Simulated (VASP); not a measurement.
# AlPt (P1) in VASP: a series of runs

The runs below take AlPt through single point, with PBEsol.

All numbers are computed with VASP 6.6.1; they aren't measurements. Logs are shortened: lines on timing, memory, paths and dates and some standing lists are left out, and cuts for length are marked.

## (1) The cell of the first run

The typed cell holds 2 atoms: a = 3.060 Å, b = 3.060 Å, c = 3.060 Å, α = 90.00°, β = 90.00°, γ = 90.00°.

The cell comes from a database or a generator and needn't be the stable form of this composition.

## (2) Single point, PBEsol (all atoms moved at random, sigma 0.15 Å a component)

Input file INCAR:

```
PREC     = Accurate       # precision mode
ENCUT    = 520            # plane-wave cutoff, eV
EDIFF    = 1E-7           # SCF threshold, eV
ISMEAR   = 0              # smearing method
SIGMA    = 0.15           # smearing width, eV
LREAL    = F              # projectors in reciprocal space
LASPH    = T              # aspherical terms in the spheres
NELM     = 100            # most SCF steps
ALGO     = Fast           # electronic algorithm
ISIF     = 2              # what is computed and relaxed
LWAVE    = F              # write WAVECAR
LCHARG   = F              # write CHGCAR
GGA      = PS             # functional
NBANDS   = 14             # bands
```

Input file KPOINTS:

```
Automatic mesh
0
Gamma
  12 12 12
```

Input file POSCAR:

```
AlPt
1.0
    3.0601616564      0.0000000000      0.0000000000
    0.0000000000      3.0601616564      0.0000000000
    0.0000000000      0.0000000000      3.0601616564
Al Pt
1 1
Direct
    0.0010999638      0.0192021425      0.0171956054
    0.4989000362      0.4807978575      0.4828043946
```

Potentials or basis: VASP PAW PBE potentials, release 64 (Al, Pt).

Launch:

```
> cat potpaw_PBE.64/Al/POTCAR potpaw_PBE.64/Pt/POTCAR > POTCAR
> mpirun -np 1 vasp_std > vasp.out
```

OUTCAR:

```text
PREC = Accurate
   ENCUT = 520
   EDIFF = 1E-7
   ISMEAR = 0
   LREAL = F
   LASPH = T
   NELM = 100
   ISIF = 2
   GGA = PS

 ion  position               nearest neighbor table
   1  0.001  0.019  0.017-   2 2.52   2 2.53   2 2.64   2 2.65   2 2.66   2 2.67   2 2.78   2 2.78

   2  0.499  0.481  0.483-   1 2.52   1 2.53   1 2.64   1 2.65   1 2.66   1 2.67   1 2.78   1 2.78

  LATTYP: Found a simple cubic cell.
 ALAT       =     3.0601616564

  Lattice vectors:

 A1 = (   3.0601616564,   0.0000000000,   0.0000000000)
 A2 = (   0.0000000000,   3.0601616564,   0.0000000000)
 A3 = (   0.0000000000,   0.0000000000,   3.0601616564)

Analysis of symmetry for initial positions (statically):
=====================================================================
 Subroutine PRICEL returns:
 Original cell was already a primitive cell.

 Routine SETGRP: Setting up the symmetry group for a
 simple cubic supercell.

 Subroutine GETGRP returns: Found  1 space group operations
 (whereof  1 operations were pure point group operations)
 out of a pool of 48 trial point group operations.

The static configuration has the point symmetry C_1 .

Analysis of symmetry for dynamics (positions and initial velocities):
=====================================================================
 Subroutine PRICEL returns:
 Original cell was already a primitive cell.

 Routine SETGRP: Setting up the symmetry group for a
 simple cubic supercell.

 Subroutine GETGRP returns: Found  1 space group operations
 (whereof  1 operations were pure point group operations)
 out of a pool of 48 trial point group operations.

The dynamic configuration has the point symmetry C_1 .

 Subroutine INISYM returns: Found  1 space group operations
 (whereof  1 operations are pure point group operations),
 and found     1 'primitive' translations

----------------------------------------------------------------------------------------

                                     Primitive cell

  volume of cell :      28.6572

  direct lattice vectors                    reciprocal lattice vectors
     3.060161656  0.000000000  0.000000000     0.326780122  0.000000000  0.000000000
     0.000000000  3.060161656  0.000000000     0.000000000  0.326780122  0.000000000
     0.000000000  0.000000000  3.060161656     0.000000000  0.000000000  0.326780122

  length of vectors
     3.060161656  3.060161656  3.060161656     0.326780122  0.326780122  0.326780122

  position of ions in fractional coordinates (direct lattice)
     0.001099964  0.019202142  0.017195605
     0.498900036  0.480797858  0.482804395

  ion indices of the primitive-cell ions
   primitive index   ion index
                 1           1
                 2           2

----------------------------------------------------------------------------------------

 KPOINTS: Automatic mesh

Automatic generation of k-mesh.
 Grid dimensions read from file:
 generate k-points for:   12   12   12

 Generating k-lattice:

  Cartesian coordinates                     Fractional coordinates (reciprocal lattice)
     0.027231677  0.000000000  0.000000000     0.083333333  0.000000000  0.000000000
     0.000000000  0.027231677  0.000000000     0.000000000  0.083333333  0.000000000
     0.000000000  0.000000000  0.027231677     0.000000000  0.000000000  0.083333333

  Length of vectors
     0.027231677  0.027231677  0.027231677

  Shift w.r.t. Gamma in fractional coordinates (k-lattice)
     0.000000000  0.000000000  0.000000000

 Subroutine IBZKPT returns following result:
 ===========================================

 Found    868 irreducible k-points:

 Following reciprocal coordinates:
            Coordinates               Weight
  0.000000  0.000000  0.000000      1.000000
  0.083333  0.000000  0.000000      2.000000
  0.000000  0.083333  0.000000      2.000000
  0.000000  0.000000  0.083333      2.000000
  0.166667  0.000000  0.000000      2.000000
  0.000000  0.166667  0.000000      2.000000
[... 16 lines left out ...]
 -0.083333  0.083333  0.000000      2.000000
 -0.083333  0.000000  0.083333      2.000000
 [... further k-points ...]
   k-points           NKPTS =    868   k-points in BZ     NKDIM =    868   number of bands    NBANDS=     14
   number of dos      NEDOS =    301   number of ions     NIONS =      2
   total plane-waves  NPLWV =  13824
   dimension x,y,z NGX =    24 NGY =   24 NGZ =   24
   dimension x,y,z NGXF=    48 NGYF=   48 NGZF=   48
   ions per type =               1   1
   NGX,Y,Z   is equivalent  to a cutoff of  13.04, 13.04, 13.04 a.u.
   NGXF,Y,Z  is equivalent  to a cutoff of  26.08, 26.08, 26.08 a.u.
 SYSTEM =  unknown system
   PREC   = accura    normal or accurate (medium, high low for compatibility)
   ISTART =      0    job   : 0-new  1-cont  2-samecut
   ICHARG =      2    charge: 1-file 2-atom 10-const
   ISPIN  =      1    spin polarized calculation?
   LNONCOLLINEAR =      F non collinear calculations
   LSORBIT =      F    spin-orbit coupling
   LASPH  =      T    aspherical Exc in radial PAW
   ENCUT  =  520.0 eV  38.22 Ry    6.18 a.u.   5.69  5.69  5.69*2*pi/ulx,y,z
   NELM   =    100;   NELMIN=  2; NELMDL= -5     # of ELM steps
   EDIFF  = 0.1E-06   stopping-criterion for ELM
   LREAL  =      F    real-space projection
   EDIFFG = 0.1E-05   stopping-criterion for IOM
   NSW    =      0    number of steps for IOM
   IBRION =     -1    ionic relax: 0-MD 1-quasi-New 2-CG
   NFREE  =      0    steps in history (QN), initial steepest desc. (CG)
   ISIF   =      2    stress and relaxation
   ISYM   =      2    0-nonsym 1-usesym 2-fastsym
   POTIM  = 0.5000    time-step for ionic-motion
   TEBEG  =    0.0;   TEEND  =   0.0 temperature during run
   PSTRESS=    0.0 pullay stress
   NELECT =      13.0000    total number of electrons
   NUPDOWN=      -1.0000    fix difference up-down
   EMIN   =  10.00;   EMAX   =-10.00  energy-range for DOS
   EFERMI =   0.00;   METHOD = LEGACY
   ISMEAR =     0;   SIGMA  =   0.15  broadening in eV -4-tet -1-fermi 0-gaus
   EFERMI_NEDOS =   21; number of points for ismear=-14 and -15
   IALGO  =     68    algorithm
   IMIX   =      4    mixing-type and parameters
     AMIX     =   0.40;   BMIX     =  1.00
     AMIX_MAG =   1.60;   BMIX_MAG =  1.00
  volume/ion in A,a.u.               =      14.33        96.69
  Fermi-wavevector in a.u.,A,eV,Ry     =   1.257897  2.377080 21.528548  1.582304
  Thomas-Fermi vector in A             =   2.391533
   LORBIT       =      0    0 simple, 1 ext, 2 COOP (PROOUT), +10 PAW based schemes
   GGA     = PS    functional components
   LHFCALC =     F    Hartree Fock is set to
   AEXX    =    0.0000 exact exchange contribution
   IVDW    =     0    specifies the selected vdW correction
   LEPSILON=     F    determine dielectric tensor
   LRPA    =     F    only Hartree local field effects (RPA)
 non-spin polarized calculation
 RMM-DIIS sequential band-by-band and
 Gauss-broadening in eV      SIGMA  =   0.15
  energy-cutoff  :      520.00
  volume of cell :       28.66
 maximum number of plane-waves:       804
   NGX = 11   NGY = 11   NGZ = 11

 number of electron      12.9999998 magnetization

 Free energy of the ion-electron system (eV)
  ---------------------------------------------------
  ext. energy  EPLUGINS =         0.00000000
  ---------------------------------------------------
  free energy    TOTEN  =       -12.88369787 eV

  energy without entropy =      -12.87708976  energy(sigma->0) =      -12.88039382

 E-fermi :  11.1256     XC(G=0): -12.3441

 val. band max:       11.0521767020   @ k =  -0.3333   0.4167   0.1667
 cond. band min:      11.1454535507   @ k =   0.0000   0.3333   0.3333
 fundamental gap:      0.0932768487
 Fermi energy:        11.1255606592

 k-point     1 :       0.0000    0.0000    0.0000
  band No.  band energies     occupation
      1      -0.7369      2.00000
      2       5.2540      2.00000
      3       5.2646      2.00000
      4       8.3463      2.00000
      5       8.3935      2.00000
      6       8.4063      2.00000
      7      15.0341      0.00000
      8      15.0397      0.00000
      9      15.0785      0.00000
     10      20.2774      0.00000
     11      20.3032      0.00000
     12      21.0222      0.00000
     13      28.4457      0.00000
     14      28.4610      0.00000

 k-point     2 :       0.0833    0.0000    0.0000
  band No.  band energies     occupation
      1      -0.6063      2.00000
      2       5.3010      2.00000
      3       5.3039      2.00000
      4       8.2160      2.00000
      5       8.2747      2.00000
      6       8.4091      2.00000
      7      14.2500      0.00000
      8      15.2749      0.00000
      9      15.3641      0.00000
     10      20.0143      0.00000
     11      20.5451      0.00000
     12      21.7747      0.00000
     13      28.0464      0.00000
     14      28.1716      0.00000

 k-point     3 :       0.0000    0.0833    0.0000
  band No.  band energies     occupation
      1      -0.6069      2.00000
      2       5.2918      2.00000
      3       5.3127      2.00000
      4       8.2405      2.00000
      5       8.2648      2.00000
      6       8.3952      2.00000
      7      14.2827      0.00000
      8      15.2771      0.00000
      9      15.3144      0.00000
     10      20.0395      0.00000
     11      20.5880      0.00000
     12      21.7224      0.00000
     13      28.0473      0.00000
     14      28.0674      0.00000
[... 324 lines left out ...]
 k-point    23 :      -0.0833    0.0833    0.0000
  band No.  band energies     occupation
      1      -0.4770      2.00000
      2       5.3372      2.00000
      3       5.3563      2.00000
      4       8.1010      2.00000
      5       8.2398      2.00000
      6       8.3068      2.00000
      7      14.3473      0.00000
      8      14.6553      0.00000
      9      15.5705      0.00000
     10      20.0459      0.00000
     11      20.9689      0.00000
     12      22.1099      0.00000
     13      27.5794      0.00000
     14      27.9856      0.00000

 k-point    24 :      -0.0833    0.0000    0.0833
  band No.  band energies     occupation
      1      -0.4769      2.00000
      2       5.3393      2.00000
      3       5.3543      2.00000
      4       8.0966      2.00000
      5       8.2431      2.00000
      6       8.3077      2.00000
      7      14.3553      0.00000
      8      14.6374      0.00000
      9      15.5837      0.00000
     10      20.0337      0.00000
     11      20.9737      0.00000
     12      22.1143      0.00000
     13      27.5917      0.00000
     14      27.9863      0.00000

 [... further k-points ...]

------------------------ aborting loop because EDIFF is reached ----------------------------------------

  FORCE on cell =-STRESS in cart. coord.  units (eV):
  Direction    XX          YY          ZZ          XY          YZ          ZX
  --------------------------------------------------------------------------------------
  -------------------------------------------------------------------------------------
  Total        0.3877534      0.2622129      0.2852520      0.0209557      0.3139684      0.0189614
  in kB       21.6786899     14.6599174     15.9479991      1.1716030     17.5534876      1.0601044
  external PRESSURE =      17.4288688 kB  Pullay stress =       0.0000000 kB

 VOLUME and BASIS-vectors are now :
 -----------------------------------------------------------------------------
  energy-cutoff  :      520.00
  volume of cell :       28.66
      direct lattice vectors                 reciprocal lattice vectors
     3.060161656  0.000000000  0.000000000     0.326780122  0.000000000  0.000000000
     0.000000000  3.060161656  0.000000000     0.000000000  0.326780122  0.000000000
     0.000000000  0.000000000  3.060161656     0.000000000  0.000000000  0.326780122

 POSITION                                       TOTAL-FORCE (eV/Angst)
 -----------------------------------------------------------------------------------
      0.00337      0.05876      0.05262        -0.033582     -0.552902     -0.500747
      1.52671      1.47132      1.47746         0.033582      0.552902      0.500747
 -----------------------------------------------------------------------------------
    total drift:                                0.000007      0.000320      0.000313

  FREE ENERGIE OF THE ION-ELECTRON SYSTEM (eV)
  ---------------------------------------------------
  free  energy   TOTEN  =       -12.8836978745 eV

  energy  without entropy=      -12.8770897584  energy(sigma->0) =      -12.88039382
```

Run time: 80 s. Hardware: 1 thread of Intel Xeon 6975P-C (Granite Rapids), shared host; peak memory 0.45 GiB.

Results:

```yaml
Free_energy: -12.8837 eV
Pressure: 1.7 GPa
Largest_force: 0.747 eV/Å
Band_gap_on_the_k_mesh: none (metal or under the smearing width)
```

Forces in eV/Å, atoms in the order of the input:
```
Al  -0.034 -0.553 -0.501
Pt   0.034  0.553  0.501
```

Caveat: the PAW data sets were made with another functional, which shifts forces and pressure a little. Spin-orbit coupling is left out, which matters for the levels of Pt.

(Part 1 of 2 ends here.)
